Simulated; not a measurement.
Trial inputs on CaF₂

All trials start from this input:

```yaml
crystal:
  lattice:
    - [3.749573, 0.0, 0.0]
    - [0.0, 3.749573, 0.0]
    - [0.0, 0.0, 3.022894]
  atoms:
    - { symbol: Ca, position: [0.0, 0.0, 0.5] }
    - { symbol: F, position: [0.0, 0.5, 0.0] }
    - { symbol: F, position: [0.5, 0.0, 0.0] }
basis:
  ecutwfc: 420
kpoints:
  mp_grid: { grid: [4, 4, 6] }
hamiltonian:
  xc: pbe
scf:
  occupations: { method: gaussian, width: 0.1 }
output:
  forces: true
  stress: true
  eigenvalues: true
```

Command:

```bash
dft run input.yaml --threads 1 --pin off --max-ram 1331MiB --backend cpu --events-out ev --progress --plain --runs-dir out
```

The run converges in 7 SCF iterations on 24 irreducible k-points: pressure -0.18 GPa, gap on the sampled k-points 5.16 eV.

These settings were drawn at random to show what each does; none of the numbers is a converged property of the crystal. Each trial's input is given as a difference from the reference's; energies are extrapolated to zero smearing where there is one, and pressure is positive in compression.

Trial 1:

```diff
 kpoints:
-  mp_grid: { grid: [4, 4, 6] }
+  mp_grid: { grid: [1, 4, 1], shift: [0.06, 0.12, 0.55] }
+  band_path: { path: [[0, 0, 0], [0.5, 0, 0], [0.5, 0.5, 0.5]], npoints: 8 }
 scf:
+  n_extra_bands: 8
```

The run converges in 7 SCF iterations on 4 irreducible k-points: energy 882 meV per atom below the reference, pressure -17.47 GPa, gap on the sampled k-points 8.85 eV. It warns that the mesh lowers the symmetry.

Trial 2:

```diff
 kpoints:
-  mp_grid: { grid: [4, 4, 6] }
+  mp_grid: { grid: [1, 1, 1] }
+  band_path: { path: [VBM, CBM], npoints: 5 }
 scf:
+  n_extra_bands: 2
+  mixing: { preconditioner: none }
+  initial_density: { chi_scale: 0, normalization: atom }
+  max_iter: 88
+accuracy: high
```

The run converges in 9 SCF iterations on 1 irreducible k-point: energy 1.77 eV per atom above the reference, pressure 30.20 GPa, gap on the sampled k-points 4.13 eV.

Trial 3:

```diff
-basis:
-  ecutwfc: 420
+basis: {}
 kpoints:
-  mp_grid: { grid: [4, 4, 6] }
+  mp_grid: { kspacing: 0.46 }
 scf:
-  occupations: { method: gaussian, width: 0.1 }
+  occupations: { method: gaussian, width: "0.01 Ry" }
+  n_extra_bands: 5
+  mixing: { ndim: 12 }
+  algorithm: density_mixing
+  max_iter: 86
```

The run converges in 7 SCF iterations on 18 irreducible k-points: energy 0.05 meV per atom above the reference, pressure -0.18 GPa, gap on the sampled k-points 5.16 eV.

Trial 4:

```diff
 basis:
-  ecutwfc: 420
+  ecutwfc: 440
 kpoints:
-  mp_grid: { grid: [4, 4, 6] }
+  mp_grid: { grid: [2, 2, 2] }
```

The run converges in 6 SCF iterations on 6 irreducible k-points: energy 36.8 meV per atom above the reference, pressure 0.71 GPa, gap on the sampled k-points 5.08 eV.

Trial 5:

```diff
 hamiltonian:
+  hubbard: { sites: [{ species: F, l: p, u_eff: 8.0 }] }
```

The run converges in 7 SCF iterations on 24 irreducible k-points: pressure -0.76 GPa, gap on the sampled k-points 8.26 eV. Under a U the state reached may not be the lowest.

Trial 6 (atom left out):

```diff
 crystal:
   atoms:
-    - { symbol: F, position: [0.0, 0.5, 0.0] }
```

The run converges in 7 SCF iterations on 36 irreducible k-points: pressure 1.24 GPa, no gap.

Trial 7:

```diff
 scf:
+  sigma: 0.05
+  max_iter: 67
```

The program refuses the input:

```text
Error: YAML parse error: error: line 18 column 3: unknown field `sigma`, expected one of max_iter, algorithm, n_extra_bands, self_checks, convergence, lower_state_search, omitted_lower_state_checks, lower_solution_reach, mixing, occupations, eigensolver, initial_density, exx
```

Trial 8:

```diff
 kpoints:
-  mp_grid: { grid: [4, 4, 6] }
+  mp_grid: { grid: [4, 4, 4], shift: [0.5, 0.5, 0.5] }
 scf:
+  lower_state_search: "off"
```

The run converges in 7 SCF iterations on 6 irreducible k-points: energy 0.20 meV per atom below the reference, pressure -0.19 GPa, gap on the sampled k-points 6.04 eV.

Wall times, where recorded: PBE single point (7 runs, 2 to 3 atoms), 1 to 6.2 s each; PBE+U single point (3 atoms), 3.7 s. They ran on one thread (processor not recorded). This isn't a like-for-like benchmark. The program was a development build.
